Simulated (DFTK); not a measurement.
# Cr (Im-3m) in DFTK: equation of state

How stiff is Cr in PBEsol, and what volume does it want? The cell is scaled to several volumes.

Program: DFTK 0.8.2. These are calculated values, not measurements. Logs are shortened: lines on timing, memory, paths and dates and some standing lists are left out, and cuts for length are marked.

### Step 1. The crystal as given

Symmetry: Im-3m, No. 229, cubic system. The conventional cell has a = 2.969 Å, b = 2.969 Å, c = 2.969 Å, α = 90.00°, β = 90.00°, γ = 90.00°. Around Cr (site symmetry m-3m) lie 8 Cr at 2.57 Å.

### Step 2. Equation of state, PBEsol, collinear spin, ferromagnetic start

File run.jl:

```julia
using DFTK
using PseudoPotentialData
using Unitful, UnitfulAtomic
using LinearAlgebra, Printf
include("save.jl")
disable_threading()

# lattice vectors are the columns
lattice = austrip(1u"Å") * [ -1.4844496776   1.4844496776   1.4844496776;
             1.4844496776  -1.4844496776   1.4844496776;
             1.4844496776   1.4844496776  -1.4844496776]
symbols   = [:Cr]
positions = [[0.0, 0.0, 0.0]]
pseudopotentials = PseudoFamily("dojo.nc.sr.pbesol.v0_4_1.standard.upf")
elements = Dict(s => ElementPsp(s, pseudopotentials) for s in unique(symbols))
atoms    = [elements[s] for s in symbols]
magnetic_moments = [3.0]

build_model(lattice, positions; symmetries=true) =
    model_DFT(lattice, atoms, positions;
              functionals=PBEsol(),
              magnetic_moments,
              spin_polarization=:collinear,
              temperature=austrip(0.05u"eV"),
              smearing=Smearing.FermiDirac(),
              symmetries)
Ecut  = 47.0  # hartree
kgrid = [12, 12, 12]
tol   = 1e-6
to_GPa = ustrip(uconvert(u"GPa", 1u"hartree/bohr^3"))

results["points"] = []
for scale in [0.94, 0.96, 0.98, 1.0, 1.02, 1.04, 1.06]
    println("\n=== scale = ", scale)
    model = build_model(cbrt(scale) * lattice, positions)
    basis = PlaneWaveBasis(model; Ecut, kgrid)
    t0 = time()
    scfres = self_consistent_field(basis;
                                   tol,
                                   ρ=guess_density(basis, magnetic_moments),
                                   nbandsalg=AdaptiveBands(model; n_bands_converge=13))
    seconds = time() - t0
    @printf "SCF: %d iterations, %.1f s\n" scfres.n_iter seconds
    forces = compute_forces_cart(scfres)
    stress = compute_stresses_cart(scfres)
    @printf "V = %.5f Å^3  F = %.8f Ha  max force = %.5f eV/Å  p = %.4f GPa\n" ustrip(auconvert(u"Å^3", model.unit_cell_volume)) scfres.energies.total ustrip(auconvert(u"eV/Å", maximum(norm, forces))) (-tr(stress) / 3 * to_GPa)
    push!(results["points"], save_scf!(scfres; forces, stress, d=Dict{String,Any}("seconds" => seconds, "n_matvec" => get(scfres, :n_matvec, 0))))
end

# third-order Birch-Murnaghan fit in x = V^(-2/3)
V = [0.94, 0.96, 0.98, 1.0, 1.02, 1.04, 1.06] * abs(det(lattice))
E = [p["total"] for p in results["points"]]
x = V .^ (-2 / 3)
c = [x .^ 0 x x .^ 2 x .^ 3] \ E
Δ = c[3]^2 - 3c[2] * c[4]
if Δ > 0
    x0 = (-c[3] + sqrt(Δ)) / 3c[4]
    B0 = 4 / 9 * x0^(7 / 2) * (2c[3] + 6c[4] * x0)
    @printf "V0 = %.4f Å^3  B0 = %.2f GPa\n" ustrip(auconvert(u"Å^3", x0^(-3 / 2))) B0 * to_GPa
end
```

Potentials or basis: dojo.nc.sr.pbesol.v0_4_1.standard.upf (PBEsol).

Launch:

```sh
> julia --threads=1 run.jl  # save.jl only writes the numbers to a file and isn't shown; printed stress counts tension as positive; times include loading and compiling
```

Output:

```text
=== scale = 0.94
n     Energy            log10(ΔE)   log10(Δρ)   Magnet   |Magn|   Diag   Δtime
---   ---------------   ---------   ---------   ------   ------   ----   ------
  1   -88.75678521859                   -0.31    0.820    0.843    4.5    7.68s
  2   -88.85038979504       -1.03       -0.59    0.343    0.376    1.8    4.20s
  3   -88.89896696909       -1.31       -1.33   -0.045    0.045    3.0    5.13s
  4   -88.89859229727   +   -3.43       -1.48    0.015    0.022    1.0    3.65s
  5   -88.89952262075       -3.03       -1.93   -0.005    0.005    1.3    3.65s
  6   -88.89955670174       -4.47       -2.32    0.001    0.001    1.0    3.13s
  7   -88.89956319216       -5.19       -2.71    0.001    0.001    2.0    3.67s
  8   -88.89956449447       -5.89       -3.20    0.000    0.000    1.5    3.47s
  9   -88.89956494377       -6.35       -3.71   -0.000    0.000    2.0    3.84s
 10   -88.89956495007       -8.20       -4.60    0.000    0.000    1.3    3.21s
[... 69 further cycles ...]
  4   -88.88714416059   +   -3.45       -1.46    0.034    0.045    1.0    4.74s
  5   -88.88809208566       -3.02       -1.90   -0.010    0.010    1.4    5.25s
  6   -88.88810742179       -4.81       -2.32    0.002    0.003    1.0    6.05s
  7   -88.88811444647       -5.15       -2.55    0.002    0.002    1.9    6.06s
  8   -88.88811992286       -5.26       -3.17   -0.000    0.000    1.5    5.13s
  9   -88.88812004860       -6.90       -3.69   -0.000    0.000    1.9    6.43s
 10   -88.88812006034       -7.93       -4.40    0.000    0.000    1.5    5.23s
 11   -88.88812006104       -9.15       -4.91   -0.000    0.000    2.3    6.29s
 12   -88.88812006128       -9.62       -5.52   -0.000    0.000    1.6    6.37s
 13   -88.88812006131      -10.44       -6.15    0.000    0.000    2.1    6.22s
SCF: 13 iterations, 83.0 s
V = 13.86955 Å^3  F = -88.88812006 Ha  max force = 0.00000 eV/Å  p = -38.8664 GPa
V0 = 11.1539 Å^3  B0 = 287.33 GPa
```

Run time: 13 min. Hardware: 1 thread of Intel Xeon 6975P-C (Granite Rapids), shared host; peak memory 2 GiB.

Results:

| Item | Value |
| --- | --- |
| Equilibrium volume | 11.15 Å³/atom (rough: see the caveat) |
| Bulk modulus | 287 GPa (rough) |

Energy against volume, from the lowest point:
```tsv
volume (Å³/atom)	energy (meV/atom)
12.299	0.00
12.561	40.03
12.823	85.63
13.084	136.13
13.346	190.95
13.608	249.54
13.870	311.43
```

Caveat: the minimum lies near or beyond the end of the volumes run.

### Step 3. Single point, PBEsol, collinear spin, ferromagnetic start, 12.30 Å³/atom (volume scaled by 0.94)

run.jl is that of step 2.

Potentials or basis: dojo.nc.sr.pbesol.v0_4_1.standard.upf (PBEsol).

Launch:

```sh
> julia --threads=1 run.jl  # one pass of the loop, scale = 0.94; save.jl only writes the numbers to a file and isn't shown; printed stress counts tension as positive; times include loading and compiling
```

Wall time 50 s (1 thread of Intel Xeon 6975P-C (Granite Rapids), shared host).

Results (log left out):

| Quantity | Value |
| --- | --- |
| Free energy | -2419.0804 eV |
| Pressure | -22.7 GPa |
| Band gap on the k mesh | none (metal or under the smearing width) |
| Net moment | 0.00 μB per cell |
| Absolute moment | 0.00 μB per cell |

Caveat: the minimum lies near or beyond the end of the volumes run; the starting moments collapsed, and a magnetic state may lie lower.

### Step 4. Single point, PBEsol, collinear spin, ferromagnetic start, 12.56 Å³/atom (volume scaled by 0.96)

run.jl is that of step 3.

Launch:

```sh
> julia --threads=1 run.jl  # one pass of the loop, scale = 0.96; save.jl only writes the numbers to a file and isn't shown; printed stress counts tension as positive; times include loading and compiling
```

Run time: 45 s. Hardware: 1 thread of Intel Xeon 6975P-C (Granite Rapids), shared host.

It converged, with:

```
Free energy            : -2419.0404 eV
Pressure               : -26.3 GPa
Band gap on the k mesh : none (metal or under the smearing width)
Net moment             : 0.00 μB per cell
Absolute moment        : 0.00 μB per cell
```

Caveat: the minimum lies near or beyond the end of the volumes run; the starting moments collapsed, and a magnetic state may lie lower.

### Step 5. Single point, PBEsol, collinear spin, ferromagnetic start, 12.82 Å³/atom (volume scaled by 0.98)

run.jl is that of step 4.

Launch:

```sh
> julia --threads=1 run.jl  # one pass of the loop, scale = 0.98; save.jl only writes the numbers to a file and isn't shown; printed stress counts tension as positive; times include loading and compiling
```

Run time: 48 s. Hardware: 1 thread of Intel Xeon 6975P-C (Granite Rapids), shared host.

The run converged. Its results:

* Free energy: -2418.9948 eV
* Pressure: -29.5 GPa
* Band gap on the k mesh: none (metal or under the smearing width)
* Net moment: 0.00 μB per cell
* Absolute moment: 0.00 μB per cell

Caveat: the minimum lies near or beyond the end of the volumes run; the starting moments collapsed, and a magnetic state may lie lower.

### Step 6. Single point, PBEsol, collinear spin, ferromagnetic start, 13.08 Å³/atom

run.jl is that of step 5.

Potentials or basis: dojo.nc.sr.pbesol.v0_4_1.standard.upf (PBEsol).

Launch:

```sh
> julia --threads=1 run.jl  # one pass of the loop, scale = 1.0; save.jl only writes the numbers to a file and isn't shown; printed stress counts tension as positive; times include loading and compiling
```

Run time: 48 s. Hardware: 1 thread of Intel Xeon 6975P-C (Granite Rapids), shared host.

Results (log left out):

```
Free energy            : -2418.9443 eV
Pressure               : -32.3 GPa
Band gap on the k mesh : none (metal or under the smearing width)
Net moment             : 0.00 μB per cell
Absolute moment        : 0.00 μB per cell
```

Caveat: the minimum lies near or beyond the end of the volumes run; the starting moments collapsed, and a magnetic state may lie lower.

### Step 7. Single point, PBEsol, collinear spin, ferromagnetic start, 13.35 Å³/atom (volume scaled by 1.02)

run.jl is that of step 6.

Launch:

```sh
> julia --threads=1 run.jl  # one pass of the loop, scale = 1.02; save.jl only writes the numbers to a file and isn't shown; printed stress counts tension as positive; times include loading and compiling
```

It took 86 s on 1 thread of Intel Xeon 6975P-C (Granite Rapids), shared host.

The run converged. Its results:

```yaml
Free_energy: -2418.8895 eV
Pressure: -34.8 GPa
Band_gap_on_the_k_mesh: none (metal or under the smearing width)
Net_moment: 0.00 μB per cell
Absolute_moment: 0.00 μB per cell
```

Caveat: the minimum lies near or beyond the end of the volumes run; the starting moments collapsed, and a magnetic state may lie lower.

### Step 8. Single point, PBEsol, collinear spin, ferromagnetic start, 13.61 Å³/atom (volume scaled by 1.04)

run.jl is that of step 7.

Launch:

```sh
> julia --threads=1 run.jl  # one pass of the loop, scale = 1.04; save.jl only writes the numbers to a file and isn't shown; printed stress counts tension as positive; times include loading and compiling
```

Run time: 89 s. Hardware: 1 thread of Intel Xeon 6975P-C (Granite Rapids), shared host.

Results (log left out):

```yaml
Free_energy: -2418.8309 eV
Pressure: -37.0 GPa
Band_gap_on_the_k_mesh: none (metal or under the smearing width)
Net_moment: 0.00 μB per cell
Absolute_moment: 0.00 μB per cell
```

Caveat: the minimum lies near or beyond the end of the volumes run; the starting moments collapsed, and a magnetic state may lie lower.

### Step 9. Single point, PBEsol, collinear spin, ferromagnetic start, 13.87 Å³/atom (volume scaled by 1.06)

run.jl is that of step 8.

Potentials or basis: dojo.nc.sr.pbesol.v0_4_1.standard.upf (PBEsol).

Launch:

```sh
> julia --threads=1 run.jl  # one pass of the loop, scale = 1.06; save.jl only writes the numbers to a file and isn't shown; printed stress counts tension as positive; times include loading and compiling
```

It took 83 s on 1 thread of Intel Xeon 6975P-C (Granite Rapids), shared host.

Results:

```yaml
Free_energy: -2418.7690 eV
Pressure: -38.9 GPa
Band_gap_on_the_k_mesh: none (metal or under the smearing width)
Net_moment: 0.00 μB per cell
Absolute_moment: 0.00 μB per cell
```

Caveat: the minimum lies near or beyond the end of the volumes run; the starting moments collapsed, and a magnetic state may lie lower.
